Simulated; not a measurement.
# Sn2Pt: the effect of functional

Crystal: Sn2Pt.

```
CELL_PARAMETERS angstrom
0.00000 3.25477 3.25477
3.25477 0.00000 3.25477
3.25477 3.25477 0.00000
ATOMIC_POSITIONS crystal
Pt 0.00000 0.00000 0.00000
Sn 0.75000 0.75000 0.75000
Sn 0.25000 0.25000 0.25000
```

The cell isn't the ideal one: volume scaled by 1.04.

Alike in all runs:

```yaml
Program: an electronic-structure code
Task: single point
Potentials_or_basis: all-electron LAPW, scalar-relativistic
Basis_error_allowed: 0.002 eV/atom
k_mesh: 7 × 7 × 7
Occupations: fermi-dirac, width 0.05 eV
Spin: no spin polarisation
```

| functional | cutoff | pressure (GPa) |
| --- | --- | --- |
| LDA | 238 eV (chosen from the basis error) | -4.9 |
| PBEsol | 238 eV (chosen from the basis error) | ? |
| r2SCAN | 237 eV (chosen from the basis error) | -1.2 |

**Question.** What does the run with functional PBEsol give?

**Answer.** Pressure -2.5 GPa.

Wall-clock times with 3 atoms in the input: LDA single point, 7.7 s; PBEsol single point, 8 s; r2SCAN single point, 9 s. They ran on 2 threads of AMD EPYC 7R43 (Zen 3). Each time covers all that its run computed. The hosts were shared, so the times are rough. The program was a development build.
